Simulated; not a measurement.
The system is Cu3N.

```
Cu N
1.0
     3.80700    0.00000    0.00000
     0.00000    3.80700    0.00000
     0.00000    0.00000    3.80700
Cu N
3 1
Direct
  0.00000 0.00000 0.50000
  0.00000 0.50000 0.00000
  0.50000 0.00000 0.00000
  0.00000 0.00000 0.00000
```

| Item | Value |
| --- | --- |
| Program | unnamed code |
| Task | relaxation of cell and atoms |
| Functional | B3LYP5 |
| Potentials or basis | built-in PAW |
| Cutoff | 420 eV (not typed: the program's choice for these potentials) |
| k mesh | 4 × 4 × 4 |
| Occupations | fermi-dirac, width 0.05 eV |
| Spin | no spin polarisation |

At the start: volume 13.79 Å³/atom.

Where does the relaxation end?

It ends after 7 steps and the volume is 14.55 Å³/atom (+5.5 %); space group Pm-3m (No. 221, to 0.05 Å).

The path:
| step | energy change (eV) | largest force (eV/Å) | volume (Å³) |
| --- | --- | --- | --- |
| 1 | 0.0000 | 0.0000 | 55.18 |
| 2 | -0.0347 | 0.0000 | 56.40 |
| 3 | -0.0500 | 0.0000 | 57.99 |
| 4 | -0.0499 | 0.0000 | 58.14 |
| 5 | -0.0564 | 0.0000 | 58.14 |
| 6 | -0.0563 | 0.0000 | 58.19 |
| 7 | -0.0563 | 0.0000 | 58.19 |

Final structure:
```yaml
crystal:
  lattice:
    - [3.87499, 0.00000, 0.00000]
    - [0.00000, 3.87499, 0.00000]
    - [0.00000, 0.00000, 3.87499]
  atoms:
    - { symbol: Cu, position: [0.00000, 0.00000, 0.50000] }
    - { symbol: Cu, position: [0.00000, 0.50000, 0.00000] }
    - { symbol: Cu, position: [0.50000, 0.00000, 0.00000] }
    - { symbol: N, position: [0.00000, 0.00000, 0.00000] }
```

Caveat: the plane-wave basis is chosen anew once the cell has moved, so the energies of steps on either side of that aren't comparable; the pressure holds a Pulay correction of +0.3 GPa for the finite cutoff; the PAW data sets come from PBE, with cores solved anew for the run's functional, which leaves a small shift of forces and pressure.

Run time: the B3LYP5 cell relaxation behind this (4 atoms in its input) took 68 s on 2 threads of Intel Xeon Platinum 8581C (Emerald Rapids), with a peak memory of 0.96 GiB. Launch command: `dft run input.yaml --threads 2 --pin off --max-ram 5632MiB --backend cpu --events-out ev --progress --plain --runs-dir out`. The host was shared, and the program was a development build.
